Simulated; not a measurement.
Input and command of a calculation (plane waves; scalar-relativistic PAW potentials unless the input names others):

```yaml
crystal:
  lattice:
    - [0.0, 2.0602513867, 3.7954233206]
    - [1.1895232563, 0.0, 3.7954233206]
    - [1.1895232563, 2.0602513867, 0.0]
  atoms:
    - { symbol: C, position: [0.1667039277, 0.8332960723, 0.1667039277] }
    - { symbol: C, position: [0.8332960723, 0.1667039277, 0.8332960723] }
basis:
  ecutwfc: 500
kpoints:
  mp_grid: { grid: [14, 14, 14] }
hamiltonian:
  xc: r2scan
scf:
  occupations: { method: gaussian, width: 0.05 }
  mixing: { algorithm: anderson, beta: 0.001, ndim: 1 }
  max_iter: 75
output:
  forces: true
  eigenvalues: true
  stress: true
```

```bash
dft run input.yaml --threads 1 --pin off --max-ram 2560MiB --backend cpu --events-out ev --progress --plain --runs-dir out
```

Abridged log:
```
Basis set: ecut = 500 eV, 475 PW (Γ), exchange–correlation on 128×120×72 points (64 copies of the dense FFT grid, shifted against one another)
Bands: 8, of which v1, the nominal top of the filled ones, is band 4 counted from 1 (3 counted from 0)
Symmetry: 8 space group operations
k-points: 428 of 2744
SCF iter   1: F=—  HF=-503.140008 eV  |F-HF|=—  |Δ(HF+E_count)|=         —  Δρ=6.59e-3  dr2=2.31e-3  dr2_τ=5.35e-1  ethr=1.77e-3  ⟨swp⟩=5.2  Hψ=23565  notcnv=0
SCF iter   2: F=—  HF=-503.181040 eV  |F-HF|=—  |Δ(HF+E_count)|=   4.10e-2  Δρ=7.86e-3  dr2=3.34e-3  dr2_τ=2.06e-4  ethr=2.89e-5  ⟨swp⟩=2.0  Hψ=10272  notcnv=0
SCF iter   3: F=—  HF=-503.181013 eV  |F-HF|=—  |Δ(HF+E_count)|=   2.66e-5  Δρ=7.85e-3  dr2=3.32e-3  dr2_τ=3.00e-4  ethr=2.89e-5  ⟨swp⟩=1.0  Hψ=3424  notcnv=0
SCF iter   4: F=—  HF=-503.181015 eV  |F-HF|=—  |Δ(HF+E_count)|=   1.82e-6  Δρ=7.84e-3  dr2=3.31e-3  dr2_τ=2.96e-4  ethr=2.89e-5  ⟨swp⟩=1.0  Hψ=3424  notcnv=0
SCF iter   5: F=—  HF=-503.181017 eV  |F-HF|=—  |Δ(HF+E_count)|=   1.78e-6  Δρ=7.83e-3  dr2=3.30e-3  dr2_τ=2.97e-4  ethr=2.89e-5  ⟨swp⟩=1.0  Hψ=3424  notcnv=0
SCF iter   6: F=—  HF=-503.181019 eV  |F-HF|=—  |Δ(HF+E_count)|=   2.08e-6  Δρ=7.82e-3  dr2=3.30e-3  dr2_τ=2.95e-4  ethr=2.89e-5  ⟨swp⟩=1.0  Hψ=3424  notcnv=0
SCF iter   7: F=—  HF=-503.181021 eV  |F-HF|=—  |Δ(HF+E_count)|=   2.08e-6  Δρ=7.81e-3  dr2=3.29e-3  dr2_τ=2.95e-4  ethr=2.89e-5  ⟨swp⟩=1.0  Hψ=3424  notcnv=0
SCF iter   8: F=—  HF=-503.181023 eV  |F-HF|=—  |Δ(HF+E_count)|=   2.04e-6  Δρ=7.80e-3  dr2=3.28e-3  dr2_τ=2.94e-4  ethr=2.89e-5  ⟨swp⟩=1.0  Hψ=3424  notcnv=0
   ...
SCF iter  28: F=-503.181884 eV  HF=-503.181054 eV  |F-HF|=8.31e-4  |Δ(HF+E_count)|=   1.60e-6  Δρ=7.64e-3  dr2=3.15e-3  dr2_τ=2.83e-4  ethr=2.89e-5  ⟨swp⟩=1.0  Hψ=3424  notcnv=0
SCF iter  29: F=-503.181885 eV  HF=-503.181055 eV  |F-HF|=8.29e-4  |Δ(HF+E_count)|=   1.60e-6  Δρ=7.64e-3  dr2=3.14e-3  dr2_τ=2.82e-4  ethr=2.89e-5  ⟨swp⟩=1.0  Hψ=3424  notcnv=0
SCF iter  30: F=-503.181885 eV  HF=-503.181057 eV  |F-HF|=8.28e-4  |Δ(HF+E_count)|=   1.60e-6  Δρ=7.63e-3  dr2=3.13e-3  dr2_τ=2.82e-4  ethr=2.89e-5  ⟨swp⟩=1.0  Hψ=3424  notcnv=0
SCF iter  31: F=-503.181885 eV  HF=-503.181059 eV  |F-HF|=8.27e-4  |Δ(HF+E_count)|=   1.60e-6  Δρ=7.62e-3  dr2=3.13e-3  dr2_τ=2.81e-4  ethr=1.25e-5  ⟨swp⟩=1.0  Hψ=8574  notcnv=0
Mixer restart at iter 31: flushing history
iteration 31: the SCF's residuals had fallen too slowly under its mixing. It goes on by minimising its free energy, and can end on another state than longer mixing would; under `scf.algorithm: density_mixing` no SCF does so, but by `scf.convergence.dm_fallback`
SCF iter  32: F=—  HF=-503.182017 eV  |F-HF|=—  |Δ(HF+E_count)|=   9.58e-4  Δρ=3.53e-4  dr2=1.63e-5  dr2_τ=1.70e-6  ethr=1.25e-5  ⟨swp⟩=2.5  Hψ=40083  notcnv=0
SCF iter  33: F=—  HF=-503.182014 eV  |F-HF|=—  |Δ(HF+E_count)|=   2.57e-6  Δρ=4.85e-5  dr2=3.34e-7  dr2_τ=4.79e-8  ethr=2.04e-7  ⟨swp⟩=2.0  Hψ=17238  notcnv=0
SCF iter  34: F=-503.182014 eV  HF=-503.182014 eV  |F-HF|=8.52e-11  |Δ(HF+E_count)|=   7.24e-8  Δρ=2.79e-6  dr2=6.86e-10  dr2_τ=1.11e-10  ethr=1.25e-9  ⟨swp⟩=3.6  Hψ=12345  notcnv=0
SCF iter  35: F=-503.182014 eV  HF=-503.182014 eV  |F-HF|=8.53e-11  |Δ(HF+E_count)|=  7.96e-13  Δρ=2.80e-6  dr2=6.87e-10  dr2_τ=1.11e-10  ethr=8.57e-12  ⟨swp⟩=1.7  Hψ=12900  notcnv=0
SCF 1 converged in 35 iterations: F = -503.182014 eV  dr2 = 6.87e-10
SCF converged after 35 iterations
Free energy (F): -503.182014 eV
Harris-Foulkes:  -503.182014 eV  (|F-HF|=8.53e-11)
Internal energy: -503.182014 eV  (E = F + TS)
E sigma→0 (E₀):  -503.182014 eV
Fermi energy:    6.522372 eV
--- Forces (eV/Å), atoms counted from 1 ---
  atom   1  C      0.00000000    -0.01370012     0.00000000
  atom   2  C      0.00000000     0.01370012     0.00000000
--- Stress (GPa, compression-positive) ---
       41.562879       0.000000       0.000000
        0.000000      41.504412       0.000000
        0.000000       0.000000      -0.896209
  P = ⅓ Tr σ = 27.3904 GPa (273.904 kbar)
```

One setting here is unusual or wrong in general: mixing far too weak (scf.mixing: not typed → {"algorithm": "anderson", "beta": 0.001, "ndim": 1}). For this cell it did little harm to the result: the run converged in 35 SCF iterations (reference: 7) with an energy at zero smearing within 0.01 meV/atom of the reference's, pressure 27.39 GPa, largest force 0.014 eV/Å, gap on the mesh 0.98 eV. A reference run from the same start on usual settings converged with pressure 27.39 GPa, largest force 0.014 eV/Å, gap on the mesh 0.98 eV.

The run took 33 s on 1 thread of Intel(R) Xeon(R) Processor @ 2.70GHz, with other jobs on the host, peak memory 0.55 GiB.